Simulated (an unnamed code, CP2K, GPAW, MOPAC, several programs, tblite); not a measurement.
## Many methods on one cell: CdO₂H₂ (P-3m1)

A 5-atom cell of CdO₂H₂ (P-3m1) from a materials database, relaxed with r2SCAN+rVV10 in the unnamed code, was computed with several methods. Space group P-3m1 (No. 164), trigonal; a = 3.502 Å, c = 4.569 Å in the conventional setting, 9.71 Å³ an atom. Cd has 6 O at 2.30 Å; H has 1 O at 0.97 Å; O has 1 H at 0.97 Å and 3 Cd at 2.30 Å. No spin polarisation and no zero-point or thermal motion.

```
Cd H O
1.0
     3.50197    0.00000    0.00000
    -1.75099    3.03280    0.00000
     0.00000    0.00000    4.56918
Cd H O
1 2 2
Direct
  0.00000 0.00000 0.00000
  0.66667 0.33333 0.54687
  0.33333 0.66667 0.45313
  0.66667 0.33333 0.75821
  0.33333 0.66667 0.24179
```

Gaps and times are for a single point on this cell; volume and bulk modulus come from each method's own relaxation or energy curve at fixed shape, which is too stiff where a cell has free coordinates or axes. Times are rough, from shared hosts (AMD EPYC 7R43 64-Core Processor), and each method has its own mesh and cell size. A double dagger marks a value from a curve with shape and coordinates held. PM6 (MOPAC), PM7 (MOPAC), GFN1-xTB (tblite), GFN2-xTB (tblite) treat a cluster of cells at its zone centre, which samples few k points: where these miss a band edge, the gap comes out too large for that reason alone. Gaps from k meshes are read at a limited set of points (mesh, symmetry points, PBE's band edges), so each method's own least gap may be somewhat smaller. xTB and the PM methods were fitted mostly to molecules, and can miss a solid's gap by electronvolts. Minimal bases can be far off for gaps. Curves at held shape can't give the bulk modulus of a layered or molecular crystal, so none is listed. GLLB-SC's gap includes the derivative discontinuity. d marks a direct gap, i an indirect one (no mark: not told apart), a dash a value that wasn't computed or didn't pass its checks.

```
                              method              kind  gap (eV)  own volume (Å³/atom)  bulk modulus (GPa)  atoms computed  processor time
light PBE (260 eV and a coarse mesh)  light plane-wave    1.72 i                     –                   –               5           1.2 s
                         PM6 (MOPAC)    semi-empirical      1.18                     –                   –              90               –
                   GFN1-xTB (tblite)     tight binding      0.98                10.43‡                   –              90               –
                         PM7 (MOPAC)    semi-empirical      8.74                     –                   –              90               –
                                 PBE         semilocal    1.78 i                     –                   –               5           7.2 s
                   GFN2-xTB (tblite)     tight binding      1.03                10.17‡                   –              90               –
                              r2SCAN         semilocal    2.31 i                     –                   –               5            14 s
                      GLLB-SC (GPAW)   model potential      3.61                     –                   –               5               –
                      PBE/SZV (CP2K)       small basis    1.99 i                     –                   –               5               –
                     PBE/DZVP (CP2K)       small basis    1.75 i                10.29‡                   –               5               –
```

Against r2SCAN (2.31 eV) and with closed or daggered gaps left aside, the nearest gap at the points sampled is that of PBE/SZV (CP2K) (-0.32 eV) and the farthest that of PM7 (MOPAC) (+6.43 eV). r2SCAN is only a yardstick of convenience: semilocal gaps usually lie below measured ones, which GLLB-SC and hybrids aim to mend.

Spin-orbit coupling is left out.
